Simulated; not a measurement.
# MgTe: response to strain

Aim: deform MgTe (zz strain of -1 %) and compute stress, forces and field gradients with LAPW, PAW and all-electron datasets made for the crystal.

Method: DFT PBEsol, scalar-relativistic.

### 1 The structure to begin with

Symmetry: P6_3mc, No. 186, hexagonal system. The conventional cell has a = 4.540 Å, b = 4.540 Å, c = 7.395 Å, α = 90.00°, β = 90.00°, γ = 120.00°. Mg (site symmetry 3m) is surrounded by 4 Te at 2.74 to 2.79 Å. Te (site symmetry 3m) is surrounded by 4 Mg at 2.74 to 2.79 Å.

As a file:

```cif
data_structure
_symmetry_space_group_name_H-M 'P6_3mc'
_symmetry_Int_Tables_number 186
_cell_length_a 4.5400
_cell_length_b 4.5400
_cell_length_c 7.3950
_cell_angle_alpha 90.000
_cell_angle_beta 90.000
_cell_angle_gamma 120.000
_cell_volume 132.00
loop_
_atom_site_label
_atom_site_type_symbol
_atom_site_symmetry_multiplicity
_atom_site_Wyckoff_symbol
_atom_site_fract_x
_atom_site_fract_y
_atom_site_fract_z
_atom_site_occupancy
Mg1 Mg 2 b 0.33333 0.66667 0.00000 1
Te1 Te 2 b 0.33333 0.66667 0.37000 1
```

The file gives the conventional cell by its symmetry; the runs use the cell typed in the input.

Atoms are numbered in the order of the input: Mg1, Mg2, Te3, Te4.

### 2 After the deformation

Space group P6_3mc before, P6_3mc after.

### 3 Full-potential LAPW

File input.yaml:

```yaml
crystal:
  lattice:
    - [4.5400020208, 0.0, 0.0]
    - [-2.2700010104, 3.9317570832, 0.0]
    - [0.0, 0.0, 7.32105]
  atoms:
    - { symbol: Mg, position: [0.3333333333, 0.6666666667, 0.0] }
    - { symbol: Mg, position: [0.6666666667, 0.3333333333, 0.5] }
    - { symbol: Te, position: [0.3333333333, 0.6666666667, 0.37] }
    - { symbol: Te, position: [0.6666666667, 0.3333333333, 0.87] }
kpoints:
  mp_grid: { grid: [9, 9, 5] }
  band_path:
    path:
      - [0.0, 0.0, 0.0]
      - [0.5, 0.0, 0.0]
      - [0.3333333333, 0.3333333333, 0.0]
      - [0.0, 0.0, 0.0]
      - [0.0, 0.0, 0.5]
      - [0.5, 0.0, 0.5]
      - [0.3333333333, 0.3333333333, 0.5]
      - [0.0, 0.0, 0.5]
      - [0.5, 0.0, 0.5]
    npoints: 5
scf:
  occupations: { method: fermi_dirac, width: 0.03 }
hamiltonian:
  xc: pbesol
  pseudopotentials: { kind: all_electron, lapw: { basis_error: 0.0005 } }
output:
  forces: true
  stress: true
  eigenvalues: true
```

Launch:

```bash
> dft run input.yaml --threads 1 --pin off --max-ram 6144MiB --backend cpu --events-out ev --progress --plain --runs-dir out
```

Log:

```text
LAPW: plane waves up to 7.884 Å⁻¹, error target 5.0e-4 eV per atom; small_component_spin mean_spin; Mg in spheres of 1.239 Å, 10 of its electrons in bands, Dirac shells []; Te in spheres of 1.470 Å, 24 of its electrons in bands, Dirac shells []
Engine: dft
Pseudopotentials: kind: all_electron
Pseudopotential: Mg, LAPW, valence charge 10, Koelling and Harmon's equation, gaussian nucleus
Pseudopotential: Te, LAPW, valence charge 24, Koelling and Harmon's equation, gaussian nucleus
Functional definition: PBEsol
  exchange = pbesol_x
  correlation = pbesol_c
Crystal: 4 atoms, lattice volume = 130.682 Å³
Basis set: ecut = 236.80488134043526 eV, 1087 PW (Γ), exchange–correlation at level 2
Bands: 41, of which v1, the nominal top of the filled ones, is band 34 counted from 1 (33 counted from 0)
Symmetry: 12 space group operations
Space group: P63mc (ITA 186), of the structure as read, at distance tolerance 5.1e-5 Å
k-points: 36 of 405 (time reversal used)
Non-local potential: Mg, projectors of the file, none
Non-local potential: Te, projectors of the file, none
Initial density: superposition of atomic densities (chi_scale 0.1, normalization cell, long waves kept (reshape's long-wave potential 0.00 eV rms))
Initial wavefunctions: plane waves of lowest kinetic energy (no species holds an atomic orbital)
Functional: x = pbesol(κ = 0.804, μ = 0.12345679012345678), c = pbesol(β = 0.046)
iter 1 solved again at ethr=1.83e-3 eV; its pass at ethr=1.00e-1 eV (dr2=1.25e0 eV) is discarded
SCF iter   1: F=—  HF=-380494.821852 eV  |F-HF|=—  |Δ(HF+E_count)|=         —  Δρ=2.15e-2  dr2=1.25e0  ethr=1.83e-3  ⟨swp⟩=2.0  Hψ=9708  notcnv=0
preconditioner: auto → Resta (q_TF=auto, 2.447 Å⁻¹)  ε∞=3.0  [insulator: Δε(μ)=2.790 eV  Ē_g=9.235 eV  σ=0.030 eV  W_gap=1.00  n_scr=34 (ndim 8)  ℏωp=13.0 eV  f_vac=0.093  D(μ)=0.00/eV (n_scr^D=0)  ε∞_Penn≈3.0]
SCF iter   2: F=—  HF=-380494.526459 eV  |F-HF|=—  |Δ(HF+E_count)|=   2.95e-1  Δρ=1.19e-2  dr2=3.64e-1  ethr=1.83e-3  ⟨swp⟩=2.0  Hψ=4501  notcnv=0  defer=1
iter 3 solved again at ethr=3.88e-5 eV; its pass at ethr=5.36e-4 eV (dr2=2.64e-2 eV) is discarded
SCF iter   3: F=—  HF=-380494.463913 eV  |F-HF|=—  |Δ(HF+E_count)|=   6.25e-2  Δρ=3.11e-3  dr2=2.64e-2  ethr=3.88e-5  ⟨swp⟩=2.0  Hψ=7528  notcnv=0
SCF iter   4: F=—  HF=-380494.467046 eV  |F-HF|=—  |Δ(HF+E_count)|=         —  Δρ=6.00e-4  dr2=5.18e-4  ethr=3.88e-5  ⟨swp⟩=2.0  Hψ=4442  notcnv=0  defer=1
the basis was enlarged: its passes take 382.4 KiB over the memory plan, 1 of 1 planned eigensolver slots
SCF iter   5: F=—  HF=-380494.465615 eV  |F-HF|=—  |Δ(HF+E_count)|=   1.43e-3  Δρ=2.21e-4  dr2=1.15e-4  ethr=7.62e-7  ⟨swp⟩=3.0  Hψ=4508  notcnv=0
SCF iter   6: F=—  HF=-380494.465789 eV  |F-HF|=—  |Δ(HF+E_count)|=   1.74e-4  Δρ=8.79e-5  dr2=2.05e-5  ethr=1.70e-7  ⟨swp⟩=3.0  Hψ=4455  notcnv=0
SCF iter   7: F=—  HF=-380494.465831 eV  |F-HF|=—  |Δ(HF+E_count)|=   4.25e-5  Δρ=2.41e-5  dr2=1.65e-6  ethr=3.01e-8  ⟨swp⟩=3.0  Hψ=4511  notcnv=0
SCF iter   8: F=-380494.465834 eV  HF=-380494.465834 eV  |F-HF|=7.65e-8  |Δ(HF+E_count)|=   3.10e-6  Δρ=5.89e-6  dr2=6.50e-8  ethr=2.42e-9  ⟨swp⟩=3.0  Hψ=4536  notcnv=0
SCF 1 converged in 8 iterations: F = -380494.465834 eV  dr2 = 6.50e-8
NSCF: frozen V_eff on 41 k-points
SCF converged after 8 iterations
Free energy (F): -380494.465834 eV
Harris-Foulkes:  -380494.465834 eV  (|F-HF|=7.65e-8)
Internal energy: -380494.465834 eV  (E = F + TS)
E sigma→0 (E₀):  -380494.465834 eV
Fermi energy:    6.775485 eV
--- Per-component energies (eV) ---
  E_band       = -3105.630663
  E_kinetic    = 401210.229257
  E_xc         = -10296.051151
  E_electrostatic = -771408.643941  (all electrons and nuclei)
  E_smearing   = -0.000000  (= −TS)
  E_closure    = 0.000000  (closes the sum)
  E_atoms      = -380480.728378  (free atoms, spherical and without spin; not in F)
  Σ components = -380494.465834   (vs F -380494.465834, Δ=0.00e0)
  Basis errors (estimates in eV, not in F): energy 2.3e-4 per atom: plane waves 2.1e-4 (1.2e-4 summed), levels above the bands 3.5e-78, relativity 8.5e-9, radial functions 2.1e-5, core shells 8.7e-10; eigenvalues (radial functions only) 4.9e-7; not estimated: angular momenta, meshes, grids; target (lapw.basis_error) 5.0e-4; muffin-tin radii Mg 1.239 Å, Te 1.470 Å
--- Forces (eV/Å), atoms counted from 1 ---
  atom   1  Mg     0.00000000    -0.00000000    -0.30023669
  atom   2  Mg     0.00000000     0.00000000    -0.30023669
  atom   3  Te     0.00000000     0.00000000     0.30019573
  atom   4  Te    -0.00000000    -0.00000000     0.30019573
  max |Σ_I F_I| component: 8.19e-5 eV/Å
--- Stress (GPa, compression-positive) ---
        0.224902       0.000000       0.000000
        0.000000       0.224902       0.000000
        0.000000       0.000000       2.165920
  P = ⅓ Tr σ = 0.8719 GPa (8.719 kbar)
--- Band table (eV; the first three rows and the last of 36) ---
  k-point 0: bands = ["-152.0082", "-152.0082", "-102.1142", "-102.1142", "-102.1120", "-102.1120", "-102.1120", "-102.1120", "-69.2154", "-69.2154", "-36.1641", "-36.1641", "-36.1641", "-36.1641", "-36.1620", "-36.1619", "-29.5752", "-29.5748", "-29.5701", "-29.5701", "-29.5699", "-29.5699", "-29.5618", "-29.5618", "-29.5614", "-29.5614", "-4.8705", "-4.2003", "2.0645", "4.9862", "4.9862", "5.4501", "5.5128", "5.5128", "7.9920", "8.4672", "10.7673", "10.7673", "11.2778", "11.8196", "11.8196"]
  k-point 1: bands = ["-152.0082", "-152.0082", "-102.1142", "-102.1142", "-102.1120", "-102.1120", "-102.1120", "-102.1120", "-69.2154", "-69.2154", "-36.1641", "-36.1641", "-36.1641", "-36.1641", "-36.1620", "-36.1619", "-29.5752", "-29.5748", "-29.5701", "-29.5701", "-29.5700", "-29.5700", "-29.5617", "-29.5617", "-29.5614", "-29.5614", "-4.8161", "-4.2767", "2.2967", "4.8753", "5.0315", "5.0315", "5.4569", "5.4569", "8.5110", "8.5729", "10.7779", "10.7779", "11.0570", "11.5902", "11.5902"]
  k-point 2: bands = ["-152.0082", "-152.0082", "-102.1142", "-102.1142", "-102.1120", "-102.1120", "-102.1120", "-102.1120", "-69.2154", "-69.2154", "-36.1641", "-36.1641", "-36.1641", "-36.1641", "-36.1620", "-36.1619", "-29.5751", "-29.5749", "-29.5700", "-29.5700", "-29.5700", "-29.5700", "-29.5616", "-29.5616", "-29.5615", "-29.5615", "-4.6660", "-4.4616", "2.9388", "3.8629", "5.1546", "5.1546", "5.3167", "5.3167", "8.8465", "9.0246", "10.8956", "10.8956", "11.1238", "11.1894", "11.1894"]
  k-point 35: bands = ["-152.0082", "-152.0082", "-102.1142", "-102.1142", "-102.1120", "-102.1120", "-102.1120", "-102.1120", "-69.2154", "-69.2154", "-36.1642", "-36.1642", "-36.1642", "-36.1642", "-36.1619", "-36.1619", "-29.5746", "-29.5746", "-29.5702", "-29.5702", "-29.5700", "-29.5699", "-29.5615", "-29.5614", "-29.5614", "-29.5614", "-4.0745", "-4.0745", "2.4779", "2.4779", "3.3338", "3.6561", "4.7595", "4.7595", "9.5250", "9.5250", "10.0207", "11.0307", "12.1175", "12.1175", "12.9104"]
```

Run time: 41 s. Hardware: 1 thread of Intel Xeon 6975P-C (Granite Rapids), shared host; peak memory 0.5 GiB.

Read from it: pressure 0.87 GPa; gap 2.48 eV, direct at Γ; largest force 0.300 eV/Å.

### 4 Frozen-core PAW

File input.yaml:

```yaml
crystal:
  lattice:
    - [4.5400020208, 0.0, 0.0]
    - [-2.2700010104, 3.9317570832, 0.0]
    - [0.0, 0.0, 7.32105]
  atoms:
    - { symbol: Mg, position: [0.3333333333, 0.6666666667, 0.0] }
    - { symbol: Mg, position: [0.6666666667, 0.3333333333, 0.5] }
    - { symbol: Te, position: [0.3333333333, 0.6666666667, 0.37] }
    - { symbol: Te, position: [0.6666666667, 0.3333333333, 0.87] }
kpoints:
  mp_grid: { grid: [9, 9, 5] }
scf:
  occupations: { method: fermi_dirac, width: 0.03 }
hamiltonian:
  xc: pbesol
  pseudopotentials: { kind: paw }
output:
  forces: true
  stress: true
  eigenvalues: true
  efg: { contact_densities: true }
```

Launch:

```bash
> dft run input.yaml --threads 1 --pin off --max-ram 6144MiB --backend cpu --events-out ev --progress --plain --runs-dir out
```

Log:

```text
Te: output.efg is read without spin–orbit coupling, which moves field gradients at and beside such atoms by some per cent and up to a factor of two; PAW files take it under magnetization.noncollinear and magnetization.spin_orbit
Engine: dft
Pseudopotentials: kind: paw
Pseudopotential: Mg, paw, valence charge 10, recommended cutoff 420 eV (normal)
Pseudopotential: Te, paw, valence charge 16, recommended cutoff 420 eV (normal)
Functional definition: PBEsol
  exchange = pbesol_x
  correlation = pbesol_c
Crystal: 4 atoms, lattice volume = 130.682 Å³
Basis set: ecut = 420 eV, 2551 PW (Γ), exchange–correlation on 64×64×100 points (8 copies of the dense FFT grid, shifted against one another)
Bands: 32, of which v1, the nominal top of the filled ones, is band 26 counted from 1 (25 counted from 0)
Symmetry: 12 space group operations
Space group: P63mc (ITA 186), of the structure as read, at distance tolerance 5.1e-5 Å
k-points: 36 of 405 (time reversal used)
Non-local potential: Mg, projectors of the file, l = 0: 3, l = 1: 2, l = 2: 1
Non-local potential: Te, projectors of the file, l = 0: 2, l = 1: 2, l = 2: 2, l = 3: 2
PAW form: soft (Blöchl's): semilocal exchange-correlation on the pseudo side does not see the compensation charge
PAW frozen core: Mg, regenerated for the run's functional, and the local potential with it (the file was generated under x = pbe(κ = 0.804, μ = 0.2195149727645171), c = pbe(β = 0.06672455060314922))
PAW frozen core: Te, regenerated for the run's functional, and the local potential with it (the file was generated under x = pbe(κ = 0.804, μ = 0.2195149727645171), c = pbe(β = 0.06672455060314922))
PAW one-centre angular grid: Mg, 110 points (default); XC on 64 Gauss nodes
PAW one-centre angular grid: Te, 590 points (default); XC on 64 Gauss nodes
Initial density: superposition of atomic densities (neutral atoms: chi_scale 0, normalization atom), corrected by the library's trained network
Initial wavefunctions: pseudopotential atomic-orbital guess
Functional: x = pbesol(κ = 0.804, μ = 0.12345679012345678), c = pbesol(β = 0.046)
SCF iter   1: F=—  HF=-17630.412044 eV  |F-HF|=—  |Δ(HF+E_count)|=         —  Δρ=2.17e-3  dr2=7.22e-3  ethr=1.77e-3  ⟨swp⟩=7.9  Hψ=5760  notcnv=0  defer=2
preconditioner: auto → Resta (q_TF=auto, 2.340 Å⁻¹)  ε∞=3.3  [insulator: Δε(μ)=2.476 eV  Ē_g=8.626 eV  σ=0.030 eV  W_gap=1.00  n_scr=22 (ndim 8)  ℏωp=13.0 eV  f_vac=0.099  D(μ)=0.00/eV (n_scr^D=0)  ε∞_Penn≈3.3]
SCF iter   2: F=—  HF=-17630.408908 eV  |F-HF|=—  |Δ(HF+E_count)|=   3.14e-3  Δρ=1.09e-3  dr2=2.15e-3  ethr=1.39e-5  ⟨swp⟩=2.6  Hψ=2420  notcnv=0  defer=46
SCF iter   3: F=—  HF=-17630.408801 eV  |F-HF|=—  |Δ(HF+E_count)|=   1.07e-4  Δρ=2.61e-4  dr2=1.36e-4  ethr=4.13e-6  ⟨swp⟩=2.9  Hψ=2026  notcnv=0  defer=16
automatic band count: iteration 3 solves 31 bands in place of 32: the levels show a gap, and the empty bands left out lie too high to hold charge; the band table lists the bands solved (type scf.n_extra_bands for more)
SCF iter   4: F=—  HF=-17630.408863 eV  |F-HF|=—  |Δ(HF+E_count)|=   6.19e-5  Δρ=7.94e-5  dr2=1.60e-5  ethr=2.61e-7  ⟨swp⟩=2.0  Hψ=1744  notcnv=0  defer=16
SCF iter   5: F=—  HF=-17630.408847 eV  |F-HF|=—  |Δ(HF+E_count)|=   1.53e-5  Δρ=2.73e-5  dr2=1.31e-6  ethr=3.07e-8  ⟨swp⟩=2.0  Hψ=1744  notcnv=0  defer=16
SCF iter   6: F=-17630.408850 eV  HF=-17630.408850 eV  |F-HF|=2.11e-7  |Δ(HF+E_count)|=   2.60e-6  Δρ=6.79e-6  dr2=9.24e-8  ethr=1.92e-10  ⟨swp⟩=6.9  Hψ=5322  notcnv=0
SCF 1 converged in 6 iterations: F = -17630.408850 eV  dr2 = 9.24e-8
SCF converged after 6 iterations
Free energy (F): -17630.408850 eV
Harris-Foulkes:  -17630.408850 eV  (|F-HF|=2.11e-7)
Internal energy: -17630.408850 eV  (E = F + TS)
E sigma→0 (E₀):  -17630.408850 eV
Fermi energy:    5.820958 eV
--- Per-component energies (eV) ---
  E_band       = -1321.473703
  E_kinetic    = 514.547522
  E_local      = -6563.708221  (includes V_loc(G=0)·N_el)
  E_nonlocal   = -421.937231
  E_hartree    = 3125.114558
  E_xc         = -304.482444
  E_vxc        = -283.351026  (∫ρ·V_xc dr)
  E_paw        = -9733.707846  (= ΣΔE_a)
  E_vpaw       = -817.258080  (= ΣTr[D̂ρ^β])
  E_aug_tail   = -0.000401  (compensation charges beyond the density's cutoff)
  E_ewald      = -4247.102141
  E_core_change = 0.867355  (= ΣΔE_core)
  E_smearing   = -0.000000  (= −TS)
  E_closure    = 0.000000  (closes the sum)
  Σ components = -17630.408850   (vs F -17630.408850, Δ=0.00e0)
--- Forces (eV/Å), atoms counted from 1 ---
  atom   1  Mg     0.00000000    -0.00000000    -0.30050894
  atom   2  Mg    -0.00000000     0.00000000    -0.30050894
  atom   3  Te     0.00000000     0.00000000     0.30053622
  atom   4  Te     0.00000000    -0.00000000     0.30053622
  max |Σ_I F_I| component: 5.46e-5 eV/Å
--- Stress (GPa, compression-positive) ---
        0.231158       0.000000       0.000000
        0.000000       0.231158      -0.000000
        0.000000       0.000000       2.173759
  P = ⅓ Tr σ = 0.8787 GPa (8.787 kbar)
--- PAW observables at the nuclei: V_zz in 10²¹ V/m², potentials from the cell's mean, atoms counted from 1 ---
  atom   1  Mg V_zz =    -0.346214   η = 0.0000   by run symmetry: allowed
            electrostatic potential = -1099.345951 V   contact ρ = 7764.221606 e/Å³
  atom   2  Mg V_zz =    -0.346214   η = 0.0000   by run symmetry: allowed
            electrostatic potential = -1099.345951 V   contact ρ = 7764.221606 e/Å³
  atom   3  Te V_zz =    -0.307701   η = 0.0000   by run symmetry: allowed
            electrostatic potential = -8643.984674 V   contact ρ = 1466620.602590 e/Å³
  atom   4  Te V_zz =    -0.307701   η = 0.0000   by run symmetry: allowed
            electrostatic potential = -8643.984674 V   contact ρ = 1466620.602590 e/Å³
--- Band table (eV; the first three rows and the last of 36) ---
  k-point 0: bands = ["-70.1405", "-70.1405", "-37.0837", "-37.0837", "-37.0837", "-37.0837", "-37.0813", "-37.0811", "-30.5368", "-30.5364", "-30.5314", "-30.5314", "-30.5312", "-30.5312", "-30.5231", "-30.5231", "-30.5227", "-30.5227", "-5.8255", "-5.1552", "1.1107", "4.0322", "4.0322", "4.4959", "4.5587", "4.5587", "7.0371", "7.5127", "9.8163", "9.8163", "10.3266"]
  k-point 1: bands = ["-70.1405", "-70.1405", "-37.0837", "-37.0837", "-37.0837", "-37.0837", "-37.0813", "-37.0811", "-30.5367", "-30.5364", "-30.5314", "-30.5314", "-30.5312", "-30.5312", "-30.5231", "-30.5231", "-30.5228", "-30.5228", "-5.7712", "-5.2316", "1.3429", "3.9213", "4.0775", "4.0775", "4.5027", "4.5027", "7.5560", "7.6184", "9.8267", "9.8267", "10.1047"]
  k-point 2: bands = ["-70.1405", "-70.1405", "-37.0837", "-37.0837", "-37.0837", "-37.0837", "-37.0812", "-37.0812", "-30.5366", "-30.5365", "-30.5313", "-30.5313", "-30.5313", "-30.5313", "-30.5230", "-30.5230", "-30.5229", "-30.5229", "-5.6210", "-5.4166", "1.9849", "2.9089", "4.2005", "4.2005", "4.3626", "4.3626", "7.8920", "8.0699", "9.9443", "9.9443", "10.1699"]
  k-point 35: bands = ["-70.1405", "-70.1405", "-37.0838", "-37.0838", "-37.0837", "-37.0837", "-37.0812", "-37.0812", "-30.5362", "-30.5362", "-30.5316", "-30.5316", "-30.5313", "-30.5312", "-30.5228", "-30.5228", "-30.5228", "-30.5227", "-5.0295", "-5.0295", "1.5241", "1.5241", "2.3798", "2.7021", "3.8054", "3.8054", "8.5711", "8.5711", "9.0684", "10.0782", "11.1619"]
```

Wall time 10 s (1 thread of Intel Xeon 6975P-C (Granite Rapids), shared host); peak memory 0.47 GiB.


(Continued in part 2 of 2.)
